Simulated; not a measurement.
## Structures of ZnSnP$_{2}$: which is lowest?

Plane-wave DFT with scalar-relativistic PAW potentials, cutoff 420 eV, Γ-centred meshes chosen by cell and gap, Gaussian smearing with energies taken to zero width. Every cell was relaxed (cell and atoms) in a run of its own, within the symmetry of its start. Functional: PBE.

Relaxed structures (starts from databases or built by putting these elements on another compound's sites):
A. P-4m2, 4 atoms in the computed cell, a = 4.042 Å, c = 5.682 Å; sites (symmetry × multiplicity) Zn -4m2 × 1, Sn -4m2 × 1, P 2mm. × 2; start: database
B. I-42d, 8 atoms in the computed cell, a = 5.702 Å, c = 11.434 Å; sites (symmetry × multiplicity) Zn -4.. × 4, Sn -4.. × 4, P .2. × 8; start: database

Question: Rank them by energy. Could pressure change the order?

Answer:
| structure | group | E − E(lowest) (meV/atom) | V (Å³/atom) | gap on mesh (eV) |
| --- | --- | --- | --- | --- |
| B | I-42d | 0.0 | 23.24 | 0.68 |
| A | P-4m2 | 2.7 | 23.21 | 0.44 |

B is lowest, 3 meV/atom under A. The two lowest differ in volume by under 3 %, too little for a first-order estimate of what pressure does to that pair (other pairs aren't weighed here); with rigid cells even 3 % in favour of the higher one would need about 1 GPa. Other structures may lie lower than all of these, and vibrations aren't counted.

Of two timed runs behind this (PBE cell relaxation; inputs of 4 to 8 atoms), the shorter took 17 s of wall time and the longer 77 s, on 4 threads of Arm Neoverse V1 (where recorded). Launch command of the longer: `dft run input.yaml --threads 4 --pin off --max-ram 8192MiB --backend cpu --events-out ev --progress --plain --runs-dir out`. Some hosts were shared, and the program was a development build.
